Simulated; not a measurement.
# InGaTe₂: relaxation step by step

A trial structure of InGaTe₂ was built thus: random cell by space group and Wyckoff sites (P6/mmm, No. 191). The dimensions are guesses.

```cif
data_structure
_symmetry_space_group_name_H-M 'P 1'
_symmetry_Int_Tables_number 1
_cell_length_a 4.7441
_cell_length_b 4.7441
_cell_length_c 6.4670
_cell_angle_alpha 90.000
_cell_angle_beta 90.000
_cell_angle_gamma 120.000
_cell_volume 126.05
loop_
_atom_site_label
_atom_site_type_symbol
_atom_site_fract_x
_atom_site_fract_y
_atom_site_fract_z
_atom_site_occupancy
In1 In 0.00000 0.00000 0.00000 1
Ga1 Ga 0.00000 0.00000 0.50000 1
Te1 Te 0.33333 0.66667 0.50000 1
Te2 Te 0.66667 0.33333 0.50000 1
```

Method: DFT PBE, scalar-relativistic, plane waves, PAW. Cutoff 420 eV, Gaussian smearing, Γ-centred meshes. Cell and atoms relax first on a coarse mesh and then on a finer one. In between, the cell is made exact in the group found at 0.06 Å. In metals the finer mesh still leaves noise of several meV/atom or more. The steps can't lower the symmetry of their start. No spin polarisation.

Steps on the 6×6×4 mesh (4 atoms, 10 steps). The free energy counts from the last step; the plane-wave basis is renewed at times, which shifts energy and pressure.

```csv
step,ΔF (meV/atom),V (Å³/atom),P (GPa)
1,639.5,31.51,14.11
2,310.5,34.39,6.16
3,119.9,35.96,1.98
4,44.8,35.74,0.75
5,9.8,34.98,0.30
6,8.1,35.50,-0.44
7,7.3,34.97,0.03
8,0.8,34.97,0.41
9,0.1,35.38,0.09
10,0.0,35.38,0.09
```

The relaxed structure, after a last relaxation on the converged mesh:

```xyz
4
Lattice="5.4591 0.0000 0.0000 -2.7295 4.7277 0.0000 0.0000 0.0000 5.4449" Properties=species:S:1:pos:R:3 pbc="T T T"
In    0.0000    0.0000    0.0000
Ga    0.0000    0.0000    2.7224
Te    0.0000    3.1518    2.7224
Te    2.7295    1.5759    2.7224
```

The symmetry stays P6/mmm (No. 191). The volume per atom grows by 11.5 %, from 31.5 to 35.1 Å³. The shortest distance goes from 2.74 Å (Ga–Te and Te–Te) to 2.72 Å (In–Ga). The ratio c/a of the conventional cell changes by a factor of 0.73. The energy falls by about 0.66 eV/atom (the start's value is from the coarse mesh). In has 2 Ga at 2.72 Å; Ga is surrounded by 2 In at 2.72 Å and 6 Te at 3.15 Å; around Te lie 3 Ga at 3.15 Å and 3 Te at 3.15 Å.

```json
{
 "Volume per atom": "35.13 Å³",
 "Density": "5.20 g/cm³",
 "Formation energy": "+0.20 eV/atom",
 "Gap on the 12×12×8 mesh of the 4-atom cell": "0 eV (a metal)"
}
```

Energies over the elements count from the elements' standard structures at the same level, with no fitted energy shifts.

The last run used Gaussian smearing of 0.10 eV. These runs have no spin–orbit coupling, which can matter for Te. The reference form of Te is held partly by dispersion forces, which this level lacks. Symmetry constrained the relaxation, so the result can be a saddle point. In all, the 3 runs took 110 s on 1 thread of Intel(R) Xeon(R) 6975P-C (Granite Rapids), on a shared host. Another cell of InGaTe2 relaxed alike, in I4/mcm (a Materials Project cell), lies 0.50 eV/atom lower, so this cell isn't the stable form at this level.
